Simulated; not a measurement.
PtS: frozen-core PAW against all-electron methods

```yaml
crystal:
  lattice:
    - [3.49446, 0.00000, 0.00000]
    - [0.00000, 3.49446, 0.00000]
    - [0.00000, 0.00000, 6.11629]
  atoms:
    - { symbol: Pt, position: [0.50000, 0.00000, 0.50000] }
    - { symbol: Pt, position: [0.00000, 0.50000, 0.00000] }
    - { symbol: S, position: [0.00000, 0.00000, 0.75000] }
    - { symbol: S, position: [0.00000, 0.00000, 0.25000] }
```

Atom numbers follow the list: Pt1, Pt2, S3, S4.

The cell is the one relaxed in the Materials Project (mp-288), not relaxed further here; entries there can be hypothetical.

Spin–orbit coupling is left out, though it moves levels of the heavy atoms by tenths of an eV or more.

Levels of theory: DFT, r2SCAN, PAW with the program's default frozen-core files, scalar-relativistic; DFT, r2SCAN, all-electron PAW with datasets made for the crystal, scalar-relativistic; DFT, r2SCAN, all-electron LAPW, scalar-relativistic.

For PAW: a Γ-centred 8×8×5 k mesh, Fermi–Dirac smearing of 0.01 eV, cutoff 500 eV, no spin polarisation; the PAW files were made with PBE, and the program remakes their frozen cores for this functional. The crystal-made all-electron datasets (AE datasets) take a cutoff of 300 eV at this cell. LAPW targets a basis error of 1 meV/atom. The runs share mesh, smearing and spin set-up. Plane-wave (PAW) pressures include the program's estimate of the Pulay term.

Stress and pressure are positive in compression.

No spin–orbit coupling: at heavy atoms the gradients can be off by tens of per cent for that reason.

Levels count from the top of the valence band.

```json
{"quantity": "pressure (GPa)", "PAW": "-0.08", "AE datasets": "-0.04", "LAPW": "-0.04"}
{"quantity": "stress xx (GPa)", "PAW": "-0.02", "AE datasets": "0.01", "LAPW": "0.01"}
{"quantity": "stress zz (GPa)", "PAW": "-0.19", "AE datasets": "-0.15", "LAPW": "-0.16"}
{"quantity": "band gap (eV)", "PAW": "0.784", "AE datasets": "0.807", "LAPW": "0.807"}
{"quantity": "highest filled level at Z (eV)", "PAW": "?", "AE datasets": "-0.268", "LAPW": "-0.268"}
{"quantity": "lowest empty level at Z (eV)", "PAW": "?", "AE datasets": "1.797", "LAPW": "1.798"}
{"quantity": "highest filled level at X (eV)", "PAW": "-0.279", "AE datasets": "-0.271", "LAPW": "-0.271"}
{"quantity": "lowest empty level at X (eV)", "PAW": "1.699", "AE datasets": "1.704", "LAPW": "1.704"}
{"quantity": "highest filled level at A (eV)", "PAW": "-0.210", "AE datasets": "-0.211", "LAPW": "-0.211"}
{"quantity": "lowest empty level at A (eV)", "PAW": "?", "AE datasets": "2.076", "LAPW": "2.076"}
{"quantity": "field gradient Vzz at S3 (10²¹ V/m²)", "PAW": "2.53", "AE datasets": "2.53", "LAPW": "–"}
```

**Question.** Give the missing entry: row "lowest empty level at A (eV)", column "PAW".

**Answer.** 2.057.

**Question.** What belongs in the row "lowest empty level at Z (eV)", column "PAW"?

**Answer.** 1.783.

**Question.** Give the missing entry: row "highest filled level at Z (eV)", column "PAW".

**Answer.** -0.274.

Time and hardware: 3 timed runs behind this (inputs of 4 atoms) took 81 s to 2.1 min of wall time each, on one thread (processor not recorded). Launch command: `dft run input.yaml --threads 1 --pin off --max-ram 3072MiB --backend cpu --events-out ev --progress --plain --runs-dir out`. The program was a development build.
